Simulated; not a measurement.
Input, command and steps of a relaxation.

```yaml
crystal:
  lattice:
    - [-3.2431548479, 3.2431548479, 2.6419215025]
    - [3.2431548479, -3.2431548479, 2.6419215025]
    - [3.2431548479, 3.2431548479, -2.6419215025]
  atoms:
    - { symbol: Zr, position: [0.1528408579, 0.6528408579, 0.8056817158] }
    - { symbol: Zr, position: [0.6528408579, 0.8471591421, 0.5] }
    - { symbol: Zr, position: [0.8471591421, 0.3471591421, 0.1943182842] }
    - { symbol: Zr, position: [0.3471591421, 0.1528408579, 0.5] }
    - { symbol: Ga, position: [0.75, 0.75, 0.0] }
    - { symbol: Ga, position: [0.25, 0.25, 0.0] }
basis:
  ecutwfc: 420
kpoints:
  mp_grid: { grid: [8, 8, 8] }
hamiltonian:
  xc: pbesol
scf:
  occupations: { method: gaussian, width: 0.1 }
output:
  forces: true
  stress: true
  eigenvalues: true
  write_density: true
  write_potential: true
  elf: true
  volumetric_format: npy
relax:
  adjacent_minimum: "off"
  f_tol: 0.01
  max_steps: 30
  cell: { stress_tol: 0.1, fix: [volume] }
```

```bash
dft run input.yaml --threads 1 --pin off --max-ram 2560MiB --backend cpu --events-out ev --progress --plain --runs-dir out
```

Method: DFT PBEsol, scalar-relativistic, plane waves, PAW.

The volume is held at 0.94 times that of the relaxed cell.

Of 4 frames 3 are shown, positions in Å and forces in eV/Å; the SCF threshold varies from step to step. Steps run on the plane waves of an earlier cell, with a Pulay correction in the pressure. The basis is chosen afresh for the last frame, the zero of the energies, and at times for earlier ones too; energy and pressure step there, also at an unchanged geometry. The mark taken_back stands on steps that the optimiser undid.

```xyz
6
Lattice="-3.2432 3.2432 2.6419 3.2432 -3.2432 2.6419 3.2432 3.2432 -2.6419" Properties=species:S:1:pos:R:3:forces:R:3 pbc="T T T" step=1 free_energy_over_end_meV_per_atom=0.11 pressure_GPa=8.07
Zr    4.2345    0.9914    0.0000   -0.0468   -0.0468    0.0000
Zr    2.2518    0.9914    2.6419    0.0468   -0.0468    0.0000
Zr   -0.9914    2.2518    2.6419    0.0468    0.0468    0.0000
Zr    0.9914    2.2518    0.0000   -0.0468    0.0468    0.0000
Ga    0.0000    0.0000    3.9629    0.0000    0.0000    0.0000
Ga    0.0000    0.0000    1.3210    0.0000    0.0000    0.0000
6
Lattice="-3.2428 3.2428 2.6425 3.2428 -3.2428 2.6425 3.2428 3.2428 -2.6425" Properties=species:S:1:pos:R:3:forces:R:3 pbc="T T T" step=2 free_energy_over_end_meV_per_atom=0.60 pressure_GPa=7.87 taken_back
Zr    4.2226    0.9798    0.0000    0.1122    0.1122    0.0000
Zr    2.2630    0.9798    2.6425   -0.1122    0.1122    0.0000
Zr   -0.9798    2.2630    2.6425   -0.1122   -0.1122    0.0000
Zr    0.9798    2.2630    0.0000    0.1122   -0.1122    0.0000
Ga    0.0000    0.0000    3.9637    0.0000    0.0000    0.0000
Ga    0.0000    0.0000    1.3212    0.0000    0.0000    0.0000
6
Lattice="-3.2422 3.2422 2.6434 3.2422 -3.2422 2.6434 3.2422 3.2422 -2.6434" Properties=species:S:1:pos:R:3:forces:R:3 pbc="T T T" step=4 free_energy_over_end_meV_per_atom=0.00 pressure_GPa=8.00
Zr    4.2300    0.9877    0.0000   -0.0008   -0.0008    0.0000
Zr    2.2545    0.9877    2.6434    0.0008   -0.0008    0.0000
Zr   -0.9877    2.2545    2.6434    0.0008    0.0008    0.0000
Zr    0.9877    2.2545    0.0000   -0.0008    0.0008    0.0000
Ga    0.0000    0.0000    3.9651    0.0000    0.0000    0.0000
Ga    0.0000    0.0000    1.3217    0.0000    0.0000    0.0000
```

The run took 78 s on 1 thread of Arm Neoverse V1 (shared host), peak memory 0.53 GiB.